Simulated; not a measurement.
A (111) slab of NiO₂ (C2/m (No. 12)), 6 planes, outer planes NiO2 (top) and NiO2 (bottom), with 18 atoms (Ni6O12) in a surface cell of A = 15.560 Å², as cut from the bulk:

```yaml
crystal:
  lattice:
    - [2.81361, 0.00000, 0.00000]
    - [-0.01425, 5.53022, 0.00000]
    - [0.00000, 0.00000, 25.08523]
  atoms:
    - { symbol: O, position: [0.99987, 0.96584, 0.29898] }
    - { symbol: Ni, position: [0.49870, 0.74180, 0.30322] }
    - { symbol: O, position: [0.99753, 0.51776, 0.30747] }
    - { symbol: O, position: [0.49857, 0.70764, 0.37769] }
    - { symbol: Ni, position: [0.99740, 0.48361, 0.38193] }
    - { symbol: O, position: [0.49623, 0.25957, 0.38618] }
    - { symbol: O, position: [0.99728, 0.44945, 0.45640] }
    - { symbol: Ni, position: [0.49611, 0.22541, 0.46064] }
    - { symbol: O, position: [0.99493, 0.00137, 0.46489] }
    - { symbol: O, position: [0.49598, 0.19125, 0.53511] }
    - { symbol: Ni, position: [0.99481, 0.96721, 0.53936] }
    - { symbol: O, position: [0.49364, 0.74317, 0.54360] }
    - { symbol: O, position: [0.99468, 0.93305, 0.61382] }
    - { symbol: Ni, position: [0.49351, 0.70901, 0.61807] }
    - { symbol: O, position: [0.99234, 0.48498, 0.62231] }
    - { symbol: O, position: [0.49338, 0.67485, 0.69253] }
    - { symbol: Ni, position: [0.99221, 0.45082, 0.69678] }
    - { symbol: O, position: [0.49104, 0.22678, 0.70102] }
```

Level of theory: DFT PBE+D3(BJ), scalar-relativistic, plane waves, PAW. Cutoff 420 eV; k points 9×5×1 on the computed 18-atom cell (Γ-centred); Gaussian smearing, width 0.05 eV; no spin polarisation.

Against the same 18 atoms in the bulk, the slab as cut lies 3.079 eV higher and the relaxed slab 2.585 eV higher. Bulk and slab both ran without spin polarisation, so these energies, and the surface energy and work of the cut from them, are those of a non-magnetic state, though Ni often carries moments.

Question: Work out the surface energy before and after relaxation.

Answer: The slab has two faces, so γ = (E_slab − N·E_bulk)/(2A), the mean of both. As cut: 3.079/(2 × 15.560) = 0.0989 eV/Å², and 1 eV/Å² = 16.02 J/m², so γ = 1.59 J/m². Relaxed: 2.585/(2 × 15.560) = 0.0831 eV/Å² = 1.33 J/m². Relaxation recovers 16 % of the cost of cutting.

Question: What is the ideal work of this cut, per area?

Answer: Griffith's ideal work is 2γ: 3.17 J/m² if the new faces stay rigid, 2.66 J/m² if they relax. One thickness was run, 6 planes, so γ can still shift with it.

The slab was run without spin polarisation; whether its Ni atoms carry moments at the surface wasn't tested.

Wall-clock times, where recorded: PBE+D3(BJ) cell relaxation (3 atoms), 27 s on 2 threads of Intel Xeon Platinum 8259CL (Skylake/Cascade Lake); PBE+D3(BJ) single point (18 atoms), 73 s on 2 threads of Intel Xeon Platinum 8488C (Sapphire Rapids); PBE+D3(BJ) relaxation (18 atoms), 8 min on 2 threads of Intel Xeon Platinum 8488C (Sapphire Rapids). Launch command: `dft run input.yaml --threads 2 --pin off --max-ram 5120MiB --backend cpu --events-out ev --progress --plain --runs-dir out`. Each time covers all that its run computed. The hosts were shared, and the program was a development build.
